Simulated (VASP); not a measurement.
# GaAs (P6_3mc) in VASP: Born charges and dielectric tensor with LDA

Aim: the Born charges and dielectric tensor of GaAs with LDA.

All numbers are computed with VASP 6.6.1; they aren't measurements. Logs are shortened: lines on timing, memory, paths and dates and some standing lists are left out, and cuts for length are marked.

### Step 1. The crystal as given

It takes space group P6_3mc (No. 186, hexagonal). The conventional cell has a = 3.954 Å, b = 3.954 Å, c = 6.520 Å, α = 90.00°, β = 90.00°, γ = 120.00°. Ga (site symmetry 3m) has 4 As at 2.43 to 2.44 Å as nearest neighbours. As (site symmetry 3m) is surrounded by 4 Ga at 2.43 to 2.44 Å.

Measurements of this composition are mostly on another form, of space group No. 216.

### Step 2. Born charges and dielectric tensor, LDA

INCAR reads:

```
SYSTEM = GaAs
PREC     = Accurate       ! precision mode
ENCUT    = 600            ! plane-wave cutoff, eV
EDIFF    = 1E-8           ! SCF threshold, eV
ISMEAR   = 0              ! smearing method
SIGMA    = 0.02           ! smearing width, eV
LREAL    = .False.        ! projectors in reciprocal space
LASPH    = .True.         ! aspherical terms in the spheres
NELM     = 80             ! most SCF steps
ALGO     = Normal         ! electronic algorithm
ISIF     = 2              ! what is computed and relaxed
LWAVE    = .False.        ! write WAVECAR
LCHARG   = .False.        ! write CHGCAR
GGA      = CA             ! functional
LEPSILON = .True.         ! dielectric tensor by DFPT
IBRION   = 8              ! ionic algorithm
NSW      = 1              ! ionic steps
```

KPOINTS reads:

```
Automatic mesh
0
Gamma
  12 12 6
  0 0 0
```

POSCAR reads:

```
GaAs
1.0
    3.9535700000      0.0000000000      0.0000000000
   -1.9767800000      3.4238900000      0.0000000000
    0.0000000000      0.0000000000      6.5200700000
Ga As
2 2
Direct
    0.3333300000      0.6666700000      0.0000500000
    0.6666700000      0.3333300000      0.5000500000
    0.3333300000      0.6666700000      0.3739500000
    0.6666700000      0.3333300000      0.8739500000
```

Potentials or basis: VASP PAW LDA potentials, release 64 (Ga, As).

Run with:

```console
$ cat potpaw_LDA.64/Ga/POTCAR potpaw_LDA.64/As/POTCAR > POTCAR
$ mpirun -np 1 vasp_std > vasp.out
```

OUTCAR:

```text
SYSTEM = GaAs
   PREC = Accurate
   ENCUT = 600
   EDIFF = 1E-8
   ISMEAR = 0
   LREAL = .False.
   LASPH = .True.
   NELM = 80
   ISIF = 2
   GGA = CA
   LEPSILON = .True.
   IBRION = 8
   NSW = 1

 ion  position               nearest neighbor table
   1  0.333  0.667  0.000-   4 2.43   4 2.43   4 2.43   3 2.44
   2  0.667  0.333  0.500-   3 2.43   3 2.43   3 2.43   4 2.44
   3  0.333  0.667  0.374-   2 2.43   2 2.43   2 2.43   1 2.44
   4  0.667  0.333  0.874-   1 2.43   1 2.43   1 2.43   2 2.44

  LATTYP: Found a hexagonal cell.
 ALAT       =     3.9535700000
 C/A-ratio  =     1.6491601262

  Lattice vectors:

 A1 = (   3.9535700000,   0.0000000000,   0.0000000000)
 A2 = (  -1.9767800000,   3.4238900000,   0.0000000000)
 A3 = (   0.0000000000,   0.0000000000,   6.5200700000)

Analysis of symmetry for initial positions (statically):
=====================================================================
 Subroutine PRICEL returns:
 Original cell was already a primitive cell.

 Routine SETGRP: Setting up the symmetry group for a
 hexagonal supercell.

 Subroutine GETGRP returns: Found  4 space group operations
 (whereof  2 operations were pure point group operations)
 out of a pool of 24 trial point group operations.

The static configuration has the point symmetry C_1h.
 The point group associated with its full space group is C_2v.

Analysis of symmetry for dynamics (positions and initial velocities):
=====================================================================
 Subroutine PRICEL returns:
 Original cell was already a primitive cell.

 Routine SETGRP: Setting up the symmetry group for a
 hexagonal supercell.

 Subroutine GETGRP returns: Found  4 space group operations
[... 636 lines left out ...]
 ---------------------------------------------------------------------------------
 ion    1
    1     2.00524    -0.00001     0.00000
    2    -0.00001     2.00522    -0.00000
    3    -0.00004     0.00002     2.21776
 ion    2
    1     2.00524    -0.00001    -0.00000
    2    -0.00001     2.00522     0.00000
    3     0.00004    -0.00002     2.21776
 ion    3
    1    -2.00524     0.00001     0.00001
    2     0.00001    -2.00522    -0.00000
    3    -0.00004     0.00002    -2.21776
 ion    4
    1    -2.00524     0.00001    -0.00001
    2     0.00001    -2.00522     0.00000
    3     0.00004    -0.00002    -2.21776

 INTERNAL STRAIN TENSOR FOR ION    4 for displacements in x,y,z  (eV/Angst):
          X           Y           Z          XY          YZ          ZX
  --------------------------------------------------------------------------------
  x     0.00815    -0.00659     0.00093     7.39073     0.03782     5.55490
  y     7.66003    -7.66091    -0.00054    -0.44519     5.14423    -0.02083
  z     4.91764     4.90140    -8.73146    -0.01405     0.04831     0.04975

 SECOND DERIVATIVES (NOT SYMMETRIZED)
 ------------------------------------
               1X          1Y          1Z          2X          2Y          2Z          3X          3Y          3Z          4X          4Y          4Z
  1X    -9.637527   -0.001479   -0.000728   -0.382239    0.001431    0.000075    0.585090   -0.001424   -0.000695    9.434676    0.001472    0.001348
  1Y    -0.001479   -9.639207    0.000420    0.001431   -0.380586   -0.000043   -0.001424    0.583444    0.000401    0.001472    9.436349   -0.000778
  1Z    -0.001260    0.000728  -11.584269   -0.000078    0.000045    1.744819    0.000663   -0.000383    6.054976    0.000676   -0.000390    3.784474
  2X    -0.382239    0.001431   -0.000075   -9.637527   -0.001479    0.000728    9.434676    0.001472   -0.001348    0.585090   -0.001424    0.000695
  2Y     0.001431   -0.380586    0.000043   -0.001479   -9.639207   -0.000420    0.001472    9.436349    0.000778   -0.001424    0.583444   -0.000401
  2Z     0.000078   -0.000045    1.744819    0.001260   -0.000728  -11.584269   -0.000676    0.000390    3.784474   -0.000663    0.000383    6.054976
  3X     0.585725   -0.001789    0.000060    9.433851    0.001861   -0.000770  -10.009970   -0.001619    0.001406   -0.009606    0.001547   -0.000696
  3Y    -0.001789    0.583658   -0.000034    0.001861    9.435972    0.000444   -0.001619  -10.011811   -0.000812    0.001547   -0.007819    0.000402
  3Z    -0.000736    0.000425    6.022822   -0.001251    0.000722    3.816496    0.001399   -0.000808  -12.000488    0.000588   -0.000339    2.161170
  4X     9.433851    0.001861    0.000770    0.585725   -0.001789   -0.000060   -0.009606    0.001547    0.000696  -10.009970   -0.001619   -0.001406
  4Y     0.001861    9.435972   -0.000444   -0.001789    0.583658    0.000034    0.001547   -0.007819   -0.000402   -0.001619  -10.011811    0.000812
  4Z     0.001251   -0.000722    3.816496    0.000736   -0.000425    6.022822   -0.000588    0.000339    2.161170   -0.001399    0.000808  -12.000488

 Eigenvectors and eigenvalues of the dynamical matrix
 ----------------------------------------------------

   1 f  =    8.234521 THz    51.739020 2PiTHz  274.674049 cm-1    34.055226 meV
             X         Y         Z           dx          dy          dz
     -0.000016  2.282605  0.000326    -0.297489   -0.412902   -0.000008
      1.976806  1.141285  3.260361    -0.297489   -0.412902    0.000008
     -0.000016  2.282605  2.438180     0.286979    0.398315   -0.000033
      1.976806  1.141285  5.698215     0.286979    0.398315    0.000033
[... 71 lines left out ...]
  12 f/i=    0.000884 THz     0.005555 2PiTHz    0.029491 cm-1     0.003656 meV
             X         Y         Z           dx          dy          dz
     -0.000016  2.282605  0.000326    -0.000236    0.000137    0.490930
      1.976806  1.141285  3.260361     0.000236   -0.000137    0.490930
     -0.000016  2.282605  2.438180     0.000237   -0.000137    0.508908
      1.976806  1.141285  5.698215    -0.000237    0.000137    0.508908

--------------------------------------------------------------------------------------------------------

 MACROSCOPIC STATIC DIELECTRIC TENSOR IONIC CONTRIBUTION
 ------------------------------------------------------
           1.645568    -0.000034     0.000000
          -0.000034     1.645524     0.000000
           0.000000     0.000000     2.049731
 ------------------------------------------------------

 ELASTIC MODULI CONTR FROM IONIC RELAXATION (kBar)
 Direction    XX          YY          ZZ          XY          YZ          ZX
 --------------------------------------------------------------------------------
 XX        -304.0061    126.4160    157.9850     13.5319     -0.0000      0.0000
 YY         126.4160   -304.1316    158.0215    -13.6420      0.0000     -0.0000
 ZZ         157.9850    158.0215   -281.0541      0.0320      0.0000      0.0000
 XY          13.5319    -13.6420      0.0320   -200.8644      0.0000      0.0000
 YZ          -0.0000      0.0000      0.0000      0.0000    -97.2841     -0.4323
 ZX           0.0000     -0.0000      0.0000      0.0000     -0.4323   -108.8866
 --------------------------------------------------------------------------------

 PIEZOELECTRIC TENSOR IONIC CONTR  for field in x, y, z        (C/m^2)
          XX          YY          ZZ          XY          YZ          ZX
  --------------------------------------------------------------------------------
  x     0.00000    -0.00000     0.00000    -0.00000    -0.00225    -0.39829
  y    -0.00000     0.00000     0.00000     0.00000    -0.37646     0.00074
  z    -0.40139    -0.40162     0.71419    -0.00021    -0.00000    -0.00000
```

stdout:

```text
POSCAR found type information on POSCAR GaAs
 POSCAR found :  2 types and       4 ions
 scaLAPACK will be used
 LDA part: xc-table for (Slater(with rela. corr.)+CA(PZ))
 , standard interpolation
 POSCAR, INCAR and KPOINTS ok, starting setup
 FFT: planning ... GRIDC
 FFT: planning ... GRID_SOFT
 FFT: planning ... GRID
 WAVECAR not read
[... 33 lines left out ...]
 force on displaced ion       1 direction 3 :  -0.001   0.001 -11.584
 Born effective charge ion    1 direction 3 :   0.000  -0.000   2.206
 Linear response progress:
 first order change of Fermi-energy   0.31931E+00
 force on displaced ion       3 direction 1 : -10.010  -0.002   0.001
 Born effective charge ion    3 direction 1 :  -2.026   0.000  -0.000
 Linear response progress:
 first order change of Fermi-energy   0.23717E+00
 force on displaced ion       3 direction 3 :   0.001  -0.001 -12.000
 Born effective charge ion    3 direction 3 :   0.000  -0.000  -2.234
 Born effective charges drift removed
 Linear response finished
```

It took 31 min on 1 thread of Intel Xeon 6975P-C (Granite Rapids), shared host; peak memory 1.4 GiB.

What came out:

* Band gap on the k mesh: 0.58 eV, direct
* Electronic dielectric tensor (diagonal): 15.09, 15.09, 14.11
* Born charges (mean of the diagonal): Ga +2.08; As -2.08 e
* Highest phonon frequency at Γ, LO-TO splitting left out: 275 cm⁻¹

Phonon frequencies in cm⁻¹ (negative: imaginary):
| q point | frequencies |
| --- | --- |
| (0.000, 0.000, 0.000) | 0 0 0 54 54 208 245 264 264 272 275 275 |

Electronic dielectric tensor:
```
15.09  0.00  0.00
 0.00 15.09  0.00
 0.00  0.00 14.11
```

Born effective charge tensors (e):
atom 1, Ga
```
2.01 0.00 0.00
0.00 2.01 0.00
0.00 0.00 2.22
```
atom 2, Ga
```
2.01 0.00 0.00
0.00 2.01 0.00
0.00 0.00 2.22
```
atom 3, As
```
-2.01  0.00  0.00
 0.00 -2.01  0.00
 0.00  0.00 -2.22
```
atom 4, As
```
-2.01  0.00  0.00
 0.00 -2.01  0.00
 0.00  0.00 -2.22
```

Caveat: the gap is small at this level, which inflates the dielectric constant.
